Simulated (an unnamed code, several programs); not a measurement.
A 7-atom cell of K2MgF4 (I4/mmm) from a materials database, relaxed with PBE in the unnamed code (plane waves, PAW): the symmetry is I4/mmm (No. 139, tetragonal); a = 4.038 Å, c = 13.347 Å in the conventional setting, 15.54 Å³ an atom. Around K lie 9 F at 2.67–2.86 Å; around Mg lie 6 F at 2.02–2.03 Å; around F lie 2 Mg at 2.02 Å and 4 K at 2.82 Å; around F lie 1 Mg at 2.03 Å and 5 K at 2.67–2.86 Å. The cell was then scaled with its shape and fractional coordinates held, which makes it stiffer than a relaxed compression. Spin-unpolarised throughout; all numbers are computed.

```
V (Å³/atom)  E (meV/atom)
     14.610         10.06
     15.077          2.40
     15.543          0.00
     16.476          7.83
```

(1) Pass a cubic E = c₀ + c₁u + c₂u² + c₃u³, with u = V − 15.426 Å³, through these points.

(2) Where is the minimum, and what bulk modulus follows?

(3) Predict the energy and the pressure at the withheld volume, 16.009 Å³.

Answers

(1) c₀ = 0.15, c₁ = -2.542, c₂ = 10.724, c₃ = -1.2756 (meV and Å³).

(2) dE/du = 0 at u = +0.121, so V₀ = 15.55 Å³. B = V₀ d²E/dV² = 15.55 × (2c₂ + 6c₃u) = 15.55 × 20.520 = 319 meV/Å³, and 1 meV/Å³ is 0.16022 GPa: 51 GPa. A third-order Birch-Murnaghan fit to all five points gives 15.55 Å³ and 51 GPa.

(3) With u = +0.583: E ≈ 2.06 meV and P = −dE/dV ≈ -1.39 GPa. The run gives 2.02 meV and, from its stress, -1.38 GPa.

Cost: 5 of the runs behind this (PBE single point; inputs of 7 atoms) took 5.6 to 7.2 s of wall time each (median 5.8 s), on 2 threads of Arm Neoverse V1. Launch command: `dft run input.yaml --threads 2 --pin off --max-ram 3686MiB --backend cpu --events-out ev --progress --plain --runs-dir out`. The hosts were shared, so the times are rough. The unnamed code was a development build.
